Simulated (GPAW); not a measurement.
# Si (Fd-3m) in GPAW: further runs

One crystal, Si, is run at these levels: PBE, LDA; tasks: single point.

Everything below comes from runs of GPAW 26.7.0. Logs are shortened: lines on timing, memory, paths and dates and some standing lists are left out, and cuts for length are marked. The log counts tension as positive stress, the text compression.

## Step 1: Starting point

It takes space group Fd-3m (No. 227, cubic). The conventional cell has a = 5.444 Å, b = 5.444 Å, c = 5.444 Å, α = 90.00°, β = 90.00°, γ = 90.00°. Si (site symmetry -43m) is surrounded by 4 Si at 2.36 Å.

## Step 2: Single point, PBE

The input, run.py:

```python
from ase.dft.bandgap import bandgap
from ase.io import read, write
from ase.units import GPa
from gpaw import GPAW, PW

atoms = read('Si.xyz')

calc = GPAW(mode=PW(400),
            xc='PBE',
            kpts={'size': (7, 7, 7), 'gamma': True},
            occupations={'name': 'fermi-dirac', 'width': 0.05},
            nbands=11,
            maxiter=120,
            txt='gpaw.txt')
atoms.calc = calc
energy = atoms.get_potential_energy()
forces = atoms.get_forces()
stress = atoms.get_stress()
calc.write('gs.gpw')
write('result.traj', atoms)
print(f'Energy: {energy:.6f} eV')
print('Forces (eV/A):')
print(forces.round(4))
print('Stress (GPa):', (stress / GPa).round(3))
print('Fermi level:', round(calc.get_fermi_level(), 4), 'eV')
print(f'Gap: {bandgap(calc)[0]:.4f} eV, direct: {bandgap(calc, direct=True)[0]:.4f} eV')
```

The input, Si.xyz:

```xyz
2
Lattice="0.0000000000 2.7218511865 2.7218511865 2.7218511865 0.0000000000 2.7218511865 2.7218511865 2.7218511865 0.0000000000" Properties=species:S:1:pos:R:3 pbc="T T T"
Si     2.7218511865      2.7218511865      2.7218511865
Si     4.0827767798      4.0827767798      4.0827767798
```

Potentials or basis: GPAW PAW data sets (gpaw-data 1.2.1), pw.

Launch:

```sh
> OMP_NUM_THREADS=1 python run.py
```

gpaw.txt:

```text
__  _  _
 | _ |_)|_||  |
 |__||  | ||/\| - 26.7.0

Input parameters:
  mode=PW(ecut=400.0),
  kpts=MonkhorstPack(size=(7, 7, 7), gamma=True),
  maxiter=120,
  nbands=11,
  occupations=Occupations(name='fermi-dirac', width=0.05),
  xc=XC(name='PBE')

Diagonalizing LCAO Hamiltonian
Converting LCAO to pw mode

           Si

       Si

Atoms  # Å, Bohr magnetons
|   | symbol |        x |        y |        z |    initial magnetic moments |
|---|--------|----------|----------|----------|-----------------------------|
| 0 |     Si | 2.721851 | 2.721851 | 2.721851 | ( 0.0000,  0.0000,  0.0000) |
| 1 |     Si | 4.082777 | 4.082777 | 4.082777 | ( 0.0000,  0.0000,  0.0000) |

Unit cell  # Å
| periodic |        x |        y |        z |  lengths |    angles |
|----------|----------|----------|----------|----------|-----------|
|      yes | 0.000000 | 2.721851 | 2.721851 | 3.849279 | 60.000000 |
|      yes | 2.721851 | 0.000000 | 2.721851 | 3.849279 | 60.000000 |
|      yes | 2.721851 | 2.721851 | 0.000000 | 3.849279 | 60.000000 |

Number of symmetries: 24
Symmetry operations  # r_c * U_cc + t_c -> r_c
|    | kind |            matrix            |
|----|------|------------------------------|
|  0 |  E   |  1, 0, 0,  0, 1, 0,  0, 0, 1 |
|  1 |  σ   |  1, 0, 0,  0, 0, 1,  0, 1, 0 |
|  2 |  σ   |  1, 0,-1,  0, 1,-1,  0, 0,-1 |
|  3 |  C3  |  1, 0,-1,  0, 0,-1,  0, 1,-1 |
|  4 |  C3  |  1,-1, 0,  0,-1, 1,  0,-1, 0 |
|  5 |  σ   |  1,-1, 0,  0,-1, 0,  0,-1, 1 |
|  6 |  σ   |  0, 1, 0,  1, 0, 0,  0, 0, 1 |
|  7 |  C3  |  0, 1, 0,  0, 0, 1,  1, 0, 0 |
|  8 |  C2  |  0, 1,-1,  1, 0,-1,  0, 0,-1 |
|  9 |  S4  |  0, 1,-1,  0, 0,-1,  1, 0,-1 |
| 10 |  C3  |  0, 0, 1,  1, 0, 0,  0, 1, 0 |
| 11 |  σ   |  0, 0, 1,  0, 1, 0,  1, 0, 0 |
| 12 |  S4  |  0, 0,-1,  1, 0,-1,  0, 1,-1 |
| 13 |  C3  |  0, 0,-1,  0, 1,-1,  1, 0,-1 |
| 14 |  S4  |  0,-1, 1,  1,-1, 0,  0,-1, 0 |
| 15 |  C2  |  0,-1, 1,  0,-1, 0,  1,-1, 0 |
| 16 |  C3  |  0,-1, 0,  1,-1, 0,  0,-1, 1 |
| 17 |  S4  |  0,-1, 0,  0,-1, 1,  1,-1, 0 |
| 18 |  S4  | -1, 1, 0, -1, 0, 1, -1, 0, 0 |
| 19 |  C3  | -1, 1, 0, -1, 0, 0, -1, 0, 1 |
| 20 |  C3  | -1, 0, 1, -1, 1, 0, -1, 0, 0 |
| 21 |  S4  | -1, 0, 1, -1, 0, 0, -1, 1, 0 |
| 22 |  σ   | -1, 0, 0, -1, 1, 0, -1, 0, 1 |
| 23 |  C2  | -1, 0, 0, -1, 0, 1, -1, 1, 0 |

BZ-sampling:
  Number of BZ points: 343
  Number of IBZ points: 20

  Monkhorst-Pack size: [7, 7, 7]
  Monkhorst-Pack shift: [0, 0, 0]

K-points  # in reciprocal-cell coordinates
|     |                                coordinates |     weight |
|-----|--------------------------------------------|------------|
|   0 | (  0.00000000,   0.00000000,   0.00000000) | 0.00291545 |
|   1 | (  0.14285714,   0.14285714,   0.00000000) | 0.01749271 |
|   2 | (  0.14285714,   0.14285714,   0.14285714) | 0.02332362 |
|   3 | (  0.28571429,   0.14285714,   0.14285714) | 0.03498542 |
|   4 | (  0.28571429,   0.28571429,   0.00000000) | 0.01749271 |
|   5 | (  0.28571429,   0.28571429,   0.14285714) | 0.06997085 |
|   6 | (  0.28571429,   0.28571429,   0.28571429) | 0.02332362 |
|   7 | (  0.42857143,  -0.28571429,  -0.28571429) | 0.03498542 |
|   8 | (  0.42857143,   0.28571429,  -0.42857143) | 0.13994169 |
|   9 | (  0.42857143,   0.28571429,  -0.28571429) | 0.06997085 |
| ... |                                            |            |
|  19 | (  0.42857143,   0.42857143,   0.42857143) | 0.02332362 |

Plane wave coefficients: 748
Cutoff: 400.0 eV

Spin-components: 1 (collinear spins)
Bands:           11
Projectors:      10
Spin-degeneracy: 2
Datatype:        complex128

Parallelization:
  kpt:    1
  domain: 1
  band:   1

Density:
  Valence electrons: 8.0
  Components: 1
  Grid points: [18 18 18]
  Charge: 0.0  # |e|

Potential:
  Grid points: [18 18 18]

species:
  Si:
    name:    Silicon
    Z:       14.0
    valence: 4
    core:    10
    charge:  0.0  # [|e|]
    compensation charges:
      type: gauss
      rc: 0.33  # [Å]
      lmax: 2
    cutoffs:
      filter: 1.86  # [Å]
      core: 2.06  # [Å]
    projectors
    | kind |    occ | energy [eV] | rcut [Å] |
    |------|--------|-------------|----------|
    |   3s |  2.000 |     -10.812 |    1.058 |
    |   3p |  2.000 |      -4.081 |    1.058 |
    |    s |        |      16.399 |    1.058 |
    |    p |        |      23.130 |    1.058 |
    |    d |        |       0.000 |    1.058 |

    Using partial waves for Si as LCAO basis

Reference energy: -15772.688500  # eV

eigensolver:
  PPCG
  Converge bands: occupied
  niter=2

density mixing:
  MSR1-Mixer
  Pratt-step length: 0.05
  Maximum mixing coefficient: 0.75
  Old densities: 10
  SVD Regularization: 0.005
  Good broyden scale: 1.0
  Trust region scale: 1.0
  Backstep threshold: 4.0
  History deletion threshold: 6.0
  Fourier metric: weight=20.0, sigma=0.015

occupation numbers:
  Fermi-Dirac:
    width: 0.0500  # eV

poisson solver:
  ecut: 3200.0  # eV

xc functional:
  name: PBE with 2 nearest neighbor stencil

convergence criteria:
- Maximum [total energy] change in last 3 cyles: 0.0005 eV / valence electron
- Maximum integral of absolute [dens]ity change: 0.0001 electrons / valence electron
- Maximum integral of absolute [eigenst]ate change: 4e-08 eV^2 / valence electron
maximum number of iterations: 120

SCF iterations
|iter     | |      energy | eigst |  dens |
|---------|-|-------------|-------|-------|
|iter:   1| |  -10.879523 | -0.09 |       |
|iter:   2| |  -10.870143 | -2.55 | -0.81 |
|iter:   3| |  -10.785996 | -2.25 | -0.83 |
|iter:   4| |  -10.785763 | -3.18 | -1.45 |
|iter:   5| |  -10.785882c| -5.07 | -2.34 |
|iter:   6| |  -10.785888c| -6.68 | -3.29 |
|iter:   7| |  -10.785890c| -7.60c| -3.71 |
|iter:   8| |  -10.785890c| -8.33c| -4.89c|

Converged in 8 steps
Energy contributions relative to reference atoms: (reference = -15772.688500)

Energy contributions:
  Kinetic:          14.867503
  Coulomb:         -13.099293
  Zero:             -0.024112
  External:          0.000000
  Xc:              -12.529963
  Entropy:          -0.000050
  Spinorbit:         0.000000
  ----------------------------
  Free energy:     -10.785915
  Extrapolated:    -10.785890

dipole moment: (3.542435, 3.542435, 3.542435)  # |e|*Ang

Fermi level: 5.521
Eigenvalues  # (at kpt = [0.000, 0.000, 0.000])
| band index |      eig [eV] | occ [0-2] |
|------------|---------------|-----------|
|          0 |        -6.670 |     2.000 |
|          1 |         5.247 |     1.992 |
|          2 |         5.247 |     1.992 |
|          3 |         5.247 |     1.992 |
|          4 |         7.802 |     0.000 |
|          5 |         7.802 |     0.000 |
|          6 |         7.802 |     0.000 |
|          7 |         8.526 |     0.000 |
|          8 |        12.961 |     0.000 |
|          9 |        12.961 |     0.000 |
|         10 |        13.202 |     0.000 |

Gap: 0.582 eV
Transition (v -> c):
  (s=0, k=0, n=3, [0.00, 0.00, 0.00]) -> (s=0, k=16, n=4, [0.43, 0.43, 0.00])
Direct/indirect transitions are different
Direct gap: 2.554 eV
Transition at: (s=0, k=0, n=3, [0.00, 0.00, 0.00])

Forces  # eV/Ang
|        x |        y |        z |
|----------|----------|----------|
| -0.00000 | -0.00000 | -0.00000 |  # Si   0
| -0.00000 | -0.00000 | -0.00000 |  # Si   1

Stress tensor  # eV/Ang^3
|         x |         y |         z |
|-----------|-----------|-----------|
| -0.010132 |  0.000000 |  0.000000 |
|  0.000000 | -0.010132 |  0.000000 |
|  0.000000 |  0.000000 | -0.010132 |

# Writing to gs.gpw (mode='')
```

Wall time 4.8 s (1 thread of Arm Neoverse V1, shared host); peak memory 0.12 GiB.

These settings aren't checked as converged: the numbers below hold their error.

What came out:

```yaml
Free_energy: -10.7859 eV
Pressure: 1.6 GPa
Band_gap_on_the_k_mesh: 0.58 eV, indirect (least direct gap 2.55 eV)
```

Caveat: the cutoff is short for stress and forces, so pressures can be off by a GPa or more; an odd mesh through Γ misses points on the zone boundary, where band edges often lie.

## Step 3: Single point, LDA

run.py, as its differences from that of step 2:

```diff
@@ -1,3 +1,4 @@
+from ase import Atoms
 from ase.dft.bandgap import bandgap
-from ase.io import read, write
+from ase.io import write
 from ase.units import GPa
@@ -5,6 +6,12 @@
 
-atoms = read('Si.xyz')
+atoms = Atoms(['Si', 'Si'],
+              cell=[[0.0, 2.7218511865, 2.7218511865],
+                    [2.7218511865, 0.0, 2.7218511865],
+                    [2.7218511865, 2.7218511865, 0.0]],
+              scaled_positions=[[0.5, 0.5, 0.5],
+                                [0.75, 0.75, 0.75]],
+              pbc=True)
 
 calc = GPAW(mode=PW(400),
-            xc='PBE',
+            xc='LDA',
             kpts={'size': (7, 7, 7), 'gamma': True},
```

Potentials or basis: the program's PAW data sets (release 1.2.1) made for this functional, pw.

Launch:

```sh
> OMP_NUM_THREADS=1 python run.py
```

gpaw.txt:

```text
__  _  _
 | _ |_)|_||  |
 |__||  | ||/\| - 26.7.0

Input parameters:
  mode=PW(ecut=400.0),
  kpts=MonkhorstPack(size=(7, 7, 7), gamma=True),
  maxiter=120,
  nbands=11,
  occupations=Occupations(name='fermi-dirac', width=0.05),
  xc=XC(name='LDA')

Diagonalizing LCAO Hamiltonian
Converting LCAO to pw mode

           Si

       Si

Atoms  # Å, Bohr magnetons
|   | symbol |        x |        y |        z |    initial magnetic moments |
|---|--------|----------|----------|----------|-----------------------------|
| 0 |     Si | 2.721851 | 2.721851 | 2.721851 | ( 0.0000,  0.0000,  0.0000) |
| 1 |     Si | 4.082777 | 4.082777 | 4.082777 | ( 0.0000,  0.0000,  0.0000) |

Unit cell  # Å
| periodic |        x |        y |        z |  lengths |    angles |
|----------|----------|----------|----------|----------|-----------|
|      yes | 0.000000 | 2.721851 | 2.721851 | 3.849279 | 60.000000 |
|      yes | 2.721851 | 0.000000 | 2.721851 | 3.849279 | 60.000000 |
|      yes | 2.721851 | 2.721851 | 0.000000 | 3.849279 | 60.000000 |

Number of symmetries: 24
Symmetry operations  # r_c * U_cc + t_c -> r_c
|    | kind |            matrix            |
|----|------|------------------------------|
|  0 |  E   |  1, 0, 0,  0, 1, 0,  0, 0, 1 |
|  1 |  σ   |  1, 0, 0,  0, 0, 1,  0, 1, 0 |
|  2 |  σ   |  1, 0,-1,  0, 1,-1,  0, 0,-1 |
|  3 |  C3  |  1, 0,-1,  0, 0,-1,  0, 1,-1 |
|  4 |  C3  |  1,-1, 0,  0,-1, 1,  0,-1, 0 |
|  5 |  σ   |  1,-1, 0,  0,-1, 0,  0,-1, 1 |
|  6 |  σ   |  0, 1, 0,  1, 0, 0,  0, 0, 1 |
|  7 |  C3  |  0, 1, 0,  0, 0, 1,  1, 0, 0 |
|  8 |  C2  |  0, 1,-1,  1, 0,-1,  0, 0,-1 |
|  9 |  S4  |  0, 1,-1,  0, 0,-1,  1, 0,-1 |
| 10 |  C3  |  0, 0, 1,  1, 0, 0,  0, 1, 0 |
| 11 |  σ   |  0, 0, 1,  0, 1, 0,  1, 0, 0 |
| 12 |  S4  |  0, 0,-1,  1, 0,-1,  0, 1,-1 |
| 13 |  C3  |  0, 0,-1,  0, 1,-1,  1, 0,-1 |
| 14 |  S4  |  0,-1, 1,  1,-1, 0,  0,-1, 0 |
| 15 |  C2  |  0,-1, 1,  0,-1, 0,  1,-1, 0 |
| 16 |  C3  |  0,-1, 0,  1,-1, 0,  0,-1, 1 |
| 17 |  S4  |  0,-1, 0,  0,-1, 1,  1,-1, 0 |
| 18 |  S4  | -1, 1, 0, -1, 0, 1, -1, 0, 0 |
| 19 |  C3  | -1, 1, 0, -1, 0, 0, -1, 0, 1 |
| 20 |  C3  | -1, 0, 1, -1, 1, 0, -1, 0, 0 |
| 21 |  S4  | -1, 0, 1, -1, 0, 0, -1, 1, 0 |
| 22 |  σ   | -1, 0, 0, -1, 1, 0, -1, 0, 1 |
| 23 |  C2  | -1, 0, 0, -1, 0, 1, -1, 1, 0 |

BZ-sampling:
  Number of BZ points: 343
  Number of IBZ points: 20

  Monkhorst-Pack size: [7, 7, 7]
  Monkhorst-Pack shift: [0, 0, 0]

K-points  # in reciprocal-cell coordinates
|     |                                coordinates |     weight |
|-----|--------------------------------------------|------------|
|   0 | (  0.00000000,   0.00000000,   0.00000000) | 0.00291545 |
|   1 | (  0.14285714,   0.14285714,   0.00000000) | 0.01749271 |
|   2 | (  0.14285714,   0.14285714,   0.14285714) | 0.02332362 |
|   3 | (  0.28571429,   0.14285714,   0.14285714) | 0.03498542 |
|   4 | (  0.28571429,   0.28571429,   0.00000000) | 0.01749271 |
|   5 | (  0.28571429,   0.28571429,   0.14285714) | 0.06997085 |
|   6 | (  0.28571429,   0.28571429,   0.28571429) | 0.02332362 |
|   7 | (  0.42857143,  -0.28571429,  -0.28571429) | 0.03498542 |
|   8 | (  0.42857143,   0.28571429,  -0.42857143) | 0.13994169 |
|   9 | (  0.42857143,   0.28571429,  -0.28571429) | 0.06997085 |
| ... |                                            |            |
|  19 | (  0.42857143,   0.42857143,   0.42857143) | 0.02332362 |

Plane wave coefficients: 748
Cutoff: 400.0 eV

Spin-components: 1 (collinear spins)
Bands:           11
Projectors:      10
Spin-degeneracy: 2
Datatype:        complex128

Parallelization:
  kpt:    1
  domain: 1
  band:   1

Density:
  Valence electrons: 8.0
  Components: 1
  Grid points: [18 18 18]
  Charge: 0.0  # |e|

Potential:
  Grid points: [18 18 18]

species:
  Si:
    name:    Silicon
    Z:       14.0
    valence: 4
    core:    10
    charge:  0.0  # [|e|]
    compensation charges:
      type: gauss
      rc: 0.33  # [Å]
      lmax: 2
    cutoffs:
      filter: 1.86  # [Å]
      core: 2.06  # [Å]
    projectors
    | kind |    occ | energy [eV] | rcut [Å] |
    |------|--------|-------------|----------|
    |   3s |  2.000 |     -10.878 |    1.058 |
    |   3p |  2.000 |      -4.162 |    1.058 |
    |    s |        |      16.334 |    1.058 |
    |    p |        |      23.049 |    1.058 |
    |    d |        |       0.000 |    1.058 |

    Using partial waves for Si as LCAO basis

Reference energy: -15717.426366  # eV

eigensolver:
  PPCG
  Converge bands: occupied
  niter=2

density mixing:
  MSR1-Mixer
  Pratt-step length: 0.05
  Maximum mixing coefficient: 0.75
  Old densities: 10
  SVD Regularization: 0.005
  Good broyden scale: 1.0
  Trust region scale: 1.0
  Backstep threshold: 4.0
  History deletion threshold: 6.0
  Fourier metric: weight=20.0, sigma=0.015

occupation numbers:
  Fermi-Dirac:
    width: 0.0500  # eV

poisson solver:
  ecut: 3200.0  # eV

xc functional:
  name: None

convergence criteria:
- Maximum [total energy] change in last 3 cyles: 0.0005 eV / valence electron
- Maximum integral of absolute [dens]ity change: 0.0001 electrons / valence electron
- Maximum integral of absolute [eigenst]ate change: 4e-08 eV^2 / valence electron
maximum number of iterations: 120

SCF iterations
|iter     | |      energy | eigst |  dens |
|---------|-|-------------|-------|-------|
|iter:   1| |  -12.048915 | -0.06 |       |
|iter:   2| |  -12.029553 | -2.54 | -0.80 |
|iter:   3| |  -11.874111 | -2.23 | -0.83 |
|iter:   4| |  -11.871454 | -3.27 | -1.48 |
|iter:   5| |  -11.871512c| -5.06 | -2.27 |
|iter:   6| |  -11.871515c| -6.61 | -3.27 |
|iter:   7| |  -11.871515c| -7.95c| -3.72 |
|iter:   8| |  -11.871515c| -8.74c| -5.13c|

Converged in 8 steps
Energy contributions relative to reference atoms: (reference = -15717.426366)

Energy contributions:
  Kinetic:          14.846685
  Coulomb:         -13.132585
  Zero:             -0.019596
  External:          0.000000
  Xc:              -13.565961
  Entropy:          -0.000116
  Spinorbit:         0.000000
  ----------------------------
  Free energy:     -11.871573
  Extrapolated:    -11.871515

dipole moment: (3.534580, 3.534580, 3.534580)  # |e|*Ang

Fermi level: 5.294
Eigenvalues  # (at kpt = [0.000, 0.000, 0.000])
| band index |      eig [eV] | occ [0-2] |
|------------|---------------|-----------|
|          0 |        -6.849 |     2.000 |
|          1 |         5.070 |     1.978 |
|          2 |         5.070 |     1.978 |
|          3 |         5.070 |     1.978 |
|          4 |         7.595 |     0.000 |
|          5 |         7.595 |     0.000 |
|          6 |         7.595 |     0.000 |
|          7 |         8.187 |     0.000 |
|          8 |        12.731 |     0.000 |
|          9 |        12.801 |     0.000 |
|         10 |        12.801 |     0.000 |

Gap: 0.483 eV
Transition (v -> c):
  (s=0, k=0, n=3, [0.00, 0.00, 0.00]) -> (s=0, k=16, n=4, [0.43, 0.43, 0.00])
Direct/indirect transitions are different
Direct gap: 2.525 eV
Transition at: (s=0, k=0, n=3, [0.00, 0.00, 0.00])

Forces  # eV/Ang
|        x |        y |        z |
|----------|----------|----------|
| -0.00000 | -0.00000 |  0.00000 |  # Si   0
|  0.00000 | -0.00000 | -0.00000 |  # Si   1

Stress tensor  # eV/Ang^3
|         x |         y |        z |
|-----------|-----------|----------|
|  0.011827 | -0.000000 | 0.000000 |
| -0.000000 |  0.011827 | 0.000000 |
|  0.000000 |  0.000000 | 0.011827 |

# Writing to gs.gpw (mode='')
```

Wall time 4.2 s (1 thread of Arm Neoverse V1, shared host); peak memory 0.12 GiB.

These settings aren't checked as converged: the numbers below hold their error.

Results:

- Free energy: -11.8716 eV
- Pressure: -1.9 GPa
- Band gap on the k mesh: 0.48 eV, indirect (least direct gap 2.52 eV)

Caveat: the cutoff is short for stress and forces, so pressures can be off by a GPa or more; an odd mesh through Γ misses points on the zone boundary, where band edges often lie.
